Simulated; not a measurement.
Input and command of a calculation (plane waves; scalar-relativistic PAW potentials unless the input names others):

```yaml
crystal:
  lattice:
    - [3.4421878245, 0.0, 0.0]
    - [-1.7210939122, 2.9810221006, 0.0]
    - [0.0, 0.0, 5.6786550253]
  atoms:
    - { symbol: Pb, position: [0.3333333333, 0.6666666667, 0.25], spin: 2.0 }
    - { symbol: Pb, position: [0.6666666667, 0.3333333333, 0.75] }
basis:
  ecutwfc: 500
kpoints:
  mp_grid: { grid: [15, 15, 8] }
hamiltonian:
  xc: r2scan
scf:
  occupations: { method: gaussian, width: 0.1 }
  max_iter: 80
output:
  forces: true
  eigenvalues: true
  stress: true
```

```bash
dft run input.yaml --threads 1 --pin off --max-ram 2560MiB --backend cpu --events-out ev --progress --plain --runs-dir out
```

Will this input run?

The program refuses it, because of a moment without spin polarisation (crystal.atoms[0].spin: not typed → 2.0). Without that key it is accepted.

Abridged log:
```
Error: inconsistent input (magnetization.spin_polarized): false but per-atom `spin:`, `per_species`, `initial_magnetization`, `magnetic_field`, or `spin_locking` is set
```